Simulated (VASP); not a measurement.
# SiGe (P6_3mc) in VASP: notebook, part 2 of 2

VASP 6.6.1. Earlier steps stand in the parts before.

**3. Atomic charges, BLYP+D3, spin-orbit coupling, no magnetisation**

Input file INCAR:

```
  PREC = Accurate
  ENCUT = 500
  EDIFF = 1E-6
  ISMEAR = 1
  SIGMA = 0.005
  LREAL = F
  LASPH = T
  NELM = 80
  ALGO = Normal
  ISIF = 2
  LWAVE = F
  LCHARG = T
  MAGMOM = 0 0 0 0 0 0 0 0 0 0 0 0
  LORBIT = 11
  LSORBIT = T
  GGA_COMPAT = F
  GGA = B5
  ALDAX = 1.0
  AGGAX = 1.0
  AGGAC = 1.0
  ALDAC = 0.0
  IVDW = 11
  VDW_S6 = 1.0
  VDW_S8 = 1.682
  VDW_SR = 1.094
  VDW_SR8 = 1.0
  LVHAR = T
```

Input file KPOINTS:

```
Automatic mesh
0
Gamma
  6 6 3
```

Input file POSCAR:

```
SiGe
1.0
    3.9044512986      0.0000000000      0.0000000000
   -1.9522256493      3.3813540124      0.0000000000
    0.0000000000      0.0000000000      6.4507830000
Ge Si
2 2
Direct
    0.3333333333      0.6666666667      0.0003920000
    0.6666666667      0.3333333333      0.5003920000
    0.3333333333      0.6666666667      0.3746070000
    0.6666666667      0.3333333333      0.8746070000
```

Potentials or basis: VASP PAW PBE potentials, release 64 (Ge, Si).

Run with:

```console
$ cat potpaw_PBE.64/Ge/POTCAR potpaw_PBE.64/Si/POTCAR > POTCAR
$ mpirun -np 1 vasp_ncl > vasp.out
```

Run time: 91 s. Hardware: 1 thread of AMD EPYC 7R13 (Zen 3), shared host; peak memory 0.33 GiB.

It converged, with:

| Item | Value |
| --- | --- |
| Free energy | -17.9294 eV |
| Pressure | 5.5 GPa |
| Largest force | 0.050 eV/Å |
| Valence electrons inside the program's atomic spheres | Ge 2.56; Si 1.67 |
| Dispersion energy per atom | -0.304 eV |

Forces on the atoms (eV/Å):
```
Ge   0.000  0.000  0.050
Ge   0.000  0.000  0.050
Si   0.000  0.000 -0.050
Si   0.000  0.000 -0.050
```

Stress tensor (GPa, compression positive):
```
5.36 0.00 0.00
0.00 5.36 0.00
0.00 0.00 5.65
```

Caveat: the PAW data sets were made with another functional, which shifts forces and pressure a little.

**4. Single point, HSE06**

POSCAR is that of step 3.

Input file INCAR.step1:

```
SYSTEM = SiGe
  ALGO = Normal
  EDIFF = 1E-5
  ENCUT = 280
  GGA = PE
  ISIF = 2
  ISMEAR = 0
  LASPH = .TRUE.
  LCHARG = .FALSE.
  LREAL = .FALSE.
  LWAVE = .TRUE.
  NBANDS = 26
  NELM = 100
  NKRED = 1
  PREC = Accurate
  SIGMA = 0.01
```

Input file INCAR.step2:

```
SYSTEM = SiGe
  ALGO = Normal
  EDIFF = 1E-6
  ENCUT = 280
  GGA = PE
  HFSCREEN = 0.2
  ISIF = 2
  ISMEAR = 0
  ISTART = 1
  LASPH = .TRUE.
  LCHARG = .FALSE.
  LHFCALC = .TRUE.
  LREAL = .FALSE.
  LWAVE = .FALSE.
  NBANDS = 26
  NELM = 100
  NKRED = 1
  PREC = Accurate
  PRECFOCK = Fast
  SIGMA = 0.01
```

Input file KPOINTS:

```
k-points
0
G
  3 3 2
  0 0 0
```

Potentials or basis: VASP PAW PBE potentials, release 64 (Ge_d, Si).

Run with:

```console
$ cat potpaw_PBE.64/Ge_d/POTCAR potpaw_PBE.64/Si/POTCAR > POTCAR
$ cp INCAR.step1 INCAR
$ mpirun -np 1 vasp_std > vasp.out
$ cp INCAR.step2 INCAR
$ mpirun -np 1 vasp_std > vasp.out
```

OUTCAR:

```text
SYSTEM = SiGe
   EDIFF = 1E-6
   ENCUT = 280
   GGA = PE
   HFSCREEN = 0.2
   ISIF = 2
   ISMEAR = 0
   ISTART = 1
   LASPH = .TRUE.
   LHFCALC = .TRUE.
   LREAL = .FALSE.
   NELM = 100
   NKRED = 1
   PREC = Accurate
   PRECFOCK = Fast

 Found      6 irreducible k-points:

[... 264 lines left out ...]

------------------------ aborting loop because EDIFF is reached ----------------------------------------

  FORCE on cell =-STRESS in cart. coord.  units (eV):
  Direction    XX          YY          ZZ          XY          YZ          ZX
  --------------------------------------------------------------------------------------
  -------------------------------------------------------------------------------------
  Total       -0.4970286     -0.4970286     -2.0044742      0.0000000     -0.0000000      0.0000000
  in kB       -9.3503715     -9.3503715    -37.7092561      0.0000000     -0.0000000      0.0000000
  external PRESSURE =     -18.8033330 kB  Pullay stress =       0.0000000 kB

 VOLUME and BASIS-vectors are now :
 -----------------------------------------------------------------------------
  energy-cutoff  :      280.00
  volume of cell :       85.17
      direct lattice vectors                 reciprocal lattice vectors
     3.904451299  0.000000000  0.000000000     0.256117934  0.147869758  0.000000000
    -1.952225649  3.381354012  0.000000000     0.000000000  0.295739516  0.000000000
     0.000000000  0.000000000  6.450783000     0.000000000  0.000000000  0.155019941

 POSITION                                       TOTAL-FORCE (eV/Angst)
 -----------------------------------------------------------------------------------
     -0.00000      2.25424      0.00253        -0.000000      0.000000     -0.060734
      1.95223      1.12712      3.22792         0.000000     -0.000000     -0.060734
     -0.00000      2.25424      2.41651        -0.000000     -0.000000      0.060734
      1.95223      1.12712      5.64190         0.000000     -0.000000      0.060734
 -----------------------------------------------------------------------------------
    total drift:                               -0.000001     -0.000010     -0.002937

  FREE ENERGIE OF THE ION-ELECTRON SYSTEM (eV)
  ---------------------------------------------------
  free  energy   TOTEN  =       -22.4955490165 eV

  energy  without entropy=      -22.4955490165  energy(sigma->0) =      -22.49554902
```

Run time: 50 s. Hardware: 1 thread of Intel Xeon 6975P-C (Granite Rapids), shared host; peak memory 0.25 GiB.

The run converged, but a check on its numbers failed (symmetry, net force, bounds or a known fault of this set-up), so they aren't taken as properties of the crystal.

Caveat: the k mesh is coarse (spacing up to 0.62 Å⁻¹), so the values aren't converged, least of all with exact exchange; the cutoff lies under the usual one of these potentials, so the numbers hold a large basis-set error; the PAW data sets were made with another functional, which shifts forces and pressure a little; an odd mesh through Γ misses points on the zone boundary, where band edges often lie.

**5. Single point, HSE06**

POSCAR is that of step 4.

INCAR.step1, as its differences from that of step 4:

```diff
@@ -3,3 +3,3 @@
   EDIFF = 1E-5
-  ENCUT = 280
+  ENCUT = 340
   GGA = PE
```

INCAR.step2, as its differences from that of step 4:

```diff
@@ -3,3 +3,3 @@
   EDIFF = 1E-6
-  ENCUT = 280
+  ENCUT = 340
   GGA = PE
```

Input file KPOINTS:

```
k-points
0
G
  4 4 2
  0 0 0
```

Run with:

```console
$ cat potpaw_PBE.64/Ge_d/POTCAR potpaw_PBE.64/Si/POTCAR > POTCAR
$ cp INCAR.step1 INCAR
$ mpirun -np 1 vasp_std > vasp.out
$ cp INCAR.step2 INCAR
$ mpirun -np 1 vasp_std > vasp.out
```

Wall time 2.5 min (1 thread of Intel Xeon 6975P-C (Granite Rapids), shared host); peak memory 0.26 GiB.

The run converged, but some of its settings lie outside the range that counts as converged, so its numbers aren't taken as properties of the crystal.

What came out:

```yaml
Free_energy: -23.0021 eV
Largest_force: 0.037 eV/Å
Band_gap_on_the_k_mesh: 1.04 eV, indirect (least direct gap 1.17 eV)
```

Caveat: the k mesh is coarse (spacing up to 0.49 Å⁻¹), so the values aren't converged, least of all with exact exchange; the cutoff is under 1.25 times the usual one of these potentials, so pressure, stress and relaxed cells hold a basis-set (Pulay) error; the PAW data sets were made with another functional, which shifts forces and pressure a little.

**6. The reference run**

An earlier run on the cell as given: functional PBEsol; potentials or basis VASP PAW PBE potentials, release 64 (Ge_d, Si); cutoff 520 eV; k mesh 8 × 8 × 4; occupations fermi-dirac, width 0.05 eV; no spin polarisation.

* Pressure: -0.3 GPa
* Largest force: 0.010 eV/Å
* Band gap on the k mesh: 0.35 eV, indirect (least direct gap 0.40 eV)

**7. Summary**

| task | level | potentials or basis | spin | cell | k mesh | cutoff (eV) | smearing | ladder | other keys | gap on the mesh (eV) | pressure (GPa) | largest force (eV/Å) |
| --- | --- | --- | --- | --- | --- | --- | --- | --- | --- | --- | --- | --- |
| single point | vdW-DF2 | VASP PAW PBE potentials, release 64 (Ge_d, Si) | off | atoms moved at random, drawn with an rms of 0.1 Å | 8 × 8 × 4 | 520 | fermi-dirac 0.02 eV | - | - | 0.19 | 7.5 | 1.55 |
| atomic charges | BLYP+D3 | VASP PAW PBE potentials, release 64 (Ge, Si) | SOC, no magnetisation | as given | 6 × 6 × 3 | 500 | methfessel-paxton 0.005 eV | - | ISMEAR = 1; SIGMA = 0.005 | - | 5.5 | 0.05 |
| single point | PBEsol | VASP PAW PBE potentials, release 64 (Ge_d, Si) | off | as given | 8 × 8 × 4 | 520 | fermi-dirac 0.05 eV | free | - | 0.35 | -0.3 | 0.01 |

Caveats: the PAW data sets were made with another functional, which shifts forces and pressure a little.

Absolute energies hang on the potentials; compare differences alone.
